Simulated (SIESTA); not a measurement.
AlAs under changes of volume

One of the cells (22.675 Å³/atom); the others are scaled copies at fixed shape and fractional positions:

```
As Al
1.0
     0.00000    2.83040    2.83040
     2.83040    0.00000    2.83040
     2.83040    2.83040    0.00000
As Al
1 1
Direct
  0.75000 0.75000 0.75000
  0.00000 0.00000 0.00000
```

| Quantity | Value |
| --- | --- |
| Program | SIESTA 5.4.2 |
| Functional | PBE |
| Potentials or basis | SG15 1.2 with PseudoDojo 0.4 standard (PBE files) |
| Basis | DZP (energy shift 0.003 Ry; two zetas on semicore shells) |
| Grid cutoff | 500 Ry |
| Energy shift | 0.003 Ry |
| k mesh | 8 × 8 × 8 |
| Occupations | fermi-dirac, width 0.05 eV |
| Spin | no spin polarisation |

```tsv
volume (Å³/atom)	energy over the lowest point (meV/atom)	pressure (GPa)	gap on the mesh (eV)
21.314	64.63	9.3	1.33
21.768	41.40	7.2	1.37
22.221	?	?	?
22.675	11.40	3.6	1.44
23.128	3.59	2.0	1.47
23.582	0.00	0.6	1.50
24.035	0.23	-0.7	1.53
```

What does the run at 22.221 Å³/atom give?

Energy over the lowest point 23.85 meV/atom; pressure 5.3 GPa; gap on the mesh 1.40 eV.

Worked out: A Birch-Murnaghan fit of order 3 (a polynomial in V^(-2/3)) to the other rows has its minimum at 23.78 Å³/atom with B0 = V·E''(V) = 68 GPa and B' = 4.0. It gives 23.86 meV/atom at 22.221 Å³/atom, against the run's 23.85, and -dE/dV = 5.3 GPa, against 5.3. A straight line through the other rows of the gap, of slope 1.66 eV per unit of ln V, gives 1.40 eV, against the run's 1.40.

Energies are extrapolated to zero smearing.

Caveats: the basis of atomic orbitals isn't converged, which shifts pressures, moduli and gaps.

A mesh can miss the band edges. Spin-orbit coupling on As is left out.

Run times: 7 timed runs behind this (PBE single point; inputs of 2 atoms) took 24 to 28 s of wall time each (median 27 s), on one thread of AMD EPYC 9R45 (Zen 5). Launch command of the longest: `siesta AlAs.fdf > AlAs.out 2>&1`. The hosts were shared, so the times are rough.
